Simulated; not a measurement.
# CsFeMo2O8, space group P-3m1: a dry run that shows the plan

Program: the Python package of the program (0.2.0).

Script `csfemo2o8.py`:
```python
"""What the engine would do for CsFeMo2O8, without solving."""

from dataclasses import replace
import logging
import sys

import dft

logging.basicConfig(stream=sys.stdout, format="[%(levelname)s] %(message)s")
log = logging.getLogger("calc")
log.setLevel(logging.INFO)

SETTINGS = {
    "kmesh": (4, 4, 3),
    "filling": "fermi_dirac",
    "width_ev": 0.1,
}

csfemo2o8 = (
    dft.Lattice.from_parameters(5.79884, 5.79884, 8.352526, alpha=90, beta=90, gamma=120)
    .space_group(164)
    .atom("Cs", [0.0, 0.0, 0.5])
    .atom("Fe", [0.0, 0.0, 0.0])
    .atom("Mo", [2 / 3, 1 / 3, 0.792326])
    .atom("O", [2 / 3, 1 / 3, 0.582305])
    .atom("O", [0.838347, 0.676693, 0.857475])
    .moments(Fe=4.5)
)

job = (
    csfemo2o8.calculation()
    .functional(dft.Functional.LDA)
    .basis(31 * dft.Ry)
    .kpoints(*SETTINGS["kmesh"])
    .occupations(SETTINGS["filling"], width=SETTINGS["width_ev"])
    .spin("collinear")
)
for repeats in [(1, 1, 1), (2, 1, 1), (2, 2, 1)]:
    told = replace(job, crystal=csfemo2o8.supercell(*repeats)).session().plan(dry_run=True).describe()
    print(repeats, "bands", told.n_bands, "plane waves", tuple(told.n_pw_range), "k-points", len(told.kweights), "grid", tuple(told.fft_dense), "symmetry operations", told.n_sym_ops)
```

```console
$ python csfemo2o8.py
DeckWarning: atom 4 (O): snapped [0.838347, 0.676693, 0.857475] → [0.8383465, 0.676693, 0.857475] within snap_tolerance 1e-3; before the move an operation that keeps the special position carried it 5.80e-6 Å, the largest such distance
DeckWarning: where an SCF of this run starts from atoms to list the orders of its open shells, Fe (site 1, from 0) starts with 4.00 μB on its 3d shell, in the place of the 4.50 μB that the deck gives [...]
(1, 1, 1) bands 65 plane waves (4767, 4792) k-points 9 grid (40, 40, 60) symmetry operations 12
DeckWarning: where an SCF of this run starts from atoms to list the orders of its open shells, Fe (sites 1, 13, from 0) starts with 4.00 μB on its 3d shell, in the place of the 4.50 μB that the deck [...]
(2, 1, 1) bands 130 plane waves (9532, 9586) k-points 21 grid (80, 40, 60) symmetry operations 8
DeckWarning: where an SCF of this run starts from atoms to list the orders of its open shells, Fe (sites 1, 13, 25, 37, from 0) starts with 4.00 μB on its 3d shell, in the place of the 4.50 μB that [...]
(2, 2, 1) bands 259 plane waves (19088, 19153) k-points 9 grid (80, 80, 60) symmetry operations 48
```
(Warnings from the package without file and line, shortened, repeats left out.)

The structure comes from a database and needn't be a stable phase.

The run behind this (12 atoms in its input) needed 2 s of wall time on one thread of Arm Neoverse V2. The host was shared, so the time is rough. The program was a development build.
